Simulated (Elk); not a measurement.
# TbBi: Fourier components of the all-electron density

```
CELL_PARAMETERS angstrom
0.00000 3.14000 3.14000
3.14000 0.00000 3.14000
3.14000 3.14000 0.00000
ATOMIC_POSITIONS crystal
Tb 0.00000 0.00000 0.00000
Bi 0.50000 0.50000 0.50000
```

Atoms are numbered in the order listed.

The cell comes from COD entry 9008734, which wasn't checked; take it as a given geometry.

Semilocal functionals without a Hubbard term describe localised f shells poorly; where the shell is localised, the real material differs.

Runs of this kind can end on a higher state of the open shell or of the magnetic order, so this needn't be the ground state of the method.

Spin–orbit coupling is left out, though it moves levels of the heavy atoms by tenths of an eV or more.

Computed with DFT, PBE, all-electron APW+lo, Dirac cores, scalar-relativistic bands in Elk 11.2.3 with local patches.

Settings: a Γ-centred 9×9×9 k mesh, Fermi–Dirac smearing of 0.0816 eV, R·Kmax = 8 on the mean sphere radius, lmax = 10, spin-polarised from start moments Tb1 up, ending with a cell moment of 5.90 μB; no run of a second program bears this one out, and levels, gaps and moments can depend on Elk's basis and start.

|F| is in electrons for the cell listed above (2 atoms), for atoms at rest (no thermal factor, no anomalous dispersion); h k l refer to that cell's reciprocal vectors, one member of each set of equal d and |F|.

```json
{"h k l": "1 1 1", "count": "8", "d (Å)": "3.6258", "sin θ/λ (1/Å)": "0.138", "F modulus (e)": "17.49"}
{"h k l": "0 1 1", "count": "6", "d (Å)": "3.1400", "sin θ/λ (1/Å)": "0.159", "F modulus (e)": "130.05"}
{"h k l": "1 2 1", "count": "12", "d (Å)": "2.2203", "sin θ/λ (1/Å)": "0.225", "F modulus (e)": "119.94"}
{"h k l": "0 1 2", "count": "24", "d (Å)": "1.8935", "sin θ/λ (1/Å)": "0.264", "F modulus (e)": "?"}
{"h k l": "2 0 0", "count": "8", "d (Å)": "1.8129", "sin θ/λ (1/Å)": "0.276", "F modulus (e)": "112.60"}
{"h k l": "2 2 0", "count": "6", "d (Å)": "1.5700", "sin θ/λ (1/Å)": "0.318", "F modulus (e)": "106.98"}
{"h k l": "3 1 1", "count": "24", "d (Å)": "1.4407", "sin θ/λ (1/Å)": "0.347", "F modulus (e)": "15.03"}
{"h k l": "1 -1 -2", "count": "24", "d (Å)": "1.4043", "sin θ/λ (1/Å)": "0.356", "F modulus (e)": "102.00"}
{"h k l": "2 3 3", "count": "24", "d (Å)": "1.2819", "sin θ/λ (1/Å)": "0.390", "F modulus (e)": "97.80"}
{"h k l": "3 1 3", "count": "24", "d (Å)": "1.2086", "sin θ/λ (1/Å)": "0.414", "F modulus (e)": "14.35"}
{"h k l": "0 0 3", "count": "8", "d (Å)": "1.2086", "sin θ/λ (1/Å)": "0.414", "F modulus (e)": "14.39"}
{"h k l": "0 2 -2", "count": "12", "d (Å)": "1.1102", "sin θ/λ (1/Å)": "0.450", "F modulus (e)": "90.98"}
{"h k l": "4 1 2", "count": "48", "d (Å)": "1.0615", "sin θ/λ (1/Å)": "0.471", "F modulus (e)": "13.77"}
{"h k l": "1 -3 0", "count": "24", "d (Å)": "1.0467", "sin θ/λ (1/Å)": "0.478", "F modulus (e)": "88.12"}
{"h k l": "3 3 0", "count": "6", "d (Å)": "1.0467", "sin θ/λ (1/Å)": "0.478", "F modulus (e)": "88.16"}
{"h k l": "4 1 3", "count": "24", "d (Å)": "0.9930", "sin θ/λ (1/Å)": "0.504", "F modulus (e)": "85.56"}
{"h k l": "4 1 0", "count": "24", "d (Å)": "0.9577", "sin θ/λ (1/Å)": "0.522", "F modulus (e)": "13.24"}
{"h k l": "4 2 0", "count": "24", "d (Å)": "0.9467", "sin θ/λ (1/Å)": "0.528", "F modulus (e)": "?"}
{"h k l": "4 0 0", "count": "8", "d (Å)": "0.9064", "sin θ/λ (1/Å)": "0.552", "F modulus (e)": "81.06"}
{"h k l": "0 3 4", "count": "24", "d (Å)": "0.8794", "sin θ/λ (1/Å)": "0.569", "F modulus (e)": "12.77"}
{"h k l": "3 -2 0", "count": "24", "d (Å)": "0.8794", "sin θ/λ (1/Å)": "0.569", "F modulus (e)": "12.78"}
{"h k l": "3 5 2", "count": "24", "d (Å)": "0.8709", "sin θ/λ (1/Å)": "0.574", "F modulus (e)": "79.08"}
{"h k l": "1 5 2", "count": "48", "d (Å)": "0.8392", "sin θ/λ (1/Å)": "0.596", "F modulus (e)": "77.25"}
{"h k l": "1 0 -4", "count": "24", "d (Å)": "0.8176", "sin θ/λ (1/Å)": "0.612", "F modulus (e)": "12.39"}
{"h k l": "4 -1 2", "count": "48", "d (Å)": "0.8176", "sin θ/λ (1/Å)": "0.612", "F modulus (e)": "12.38"}
{"h k l": "0 4 4", "count": "6", "d (Å)": "0.7850", "sin θ/λ (1/Å)": "0.637", "F modulus (e)": "73.94"}
{"h k l": "2 2 -3", "count": "24", "d (Å)": "0.7672", "sin θ/λ (1/Å)": "0.652", "F modulus (e)": "12.05"}
{"h k l": "5 4 5", "count": "24", "d (Å)": "0.7616", "sin θ/λ (1/Å)": "0.657", "F modulus (e)": "72.45"}
{"h k l": "4 -1 3", "count": "24", "d (Å)": "0.7616", "sin θ/λ (1/Å)": "0.657", "F modulus (e)": "72.44"}
{"h k l": "3 0 -3", "count": "12", "d (Å)": "0.7401", "sin θ/λ (1/Å)": "0.676", "F modulus (e)": "?"}
```

Problem. Fill in the row 3 0 -3.

Solution. |F| = 71.03 e.

Problem. Fill in the row 4 2 0.

Solution. |F| = 83.21 e.

Problem. Fill in the row 0 1 2.

Solution. |F| = 15.67 e.

Problem. What is F(000)?

Solution. The number of electrons in the cell, 148.

Timing: the Elk run behind this (2 atoms in its input) took 4.6 min on one thread of Arm Neoverse V1. Launch command: `OMP_NUM_THREADS=1 elk`. The host was shared with other jobs.
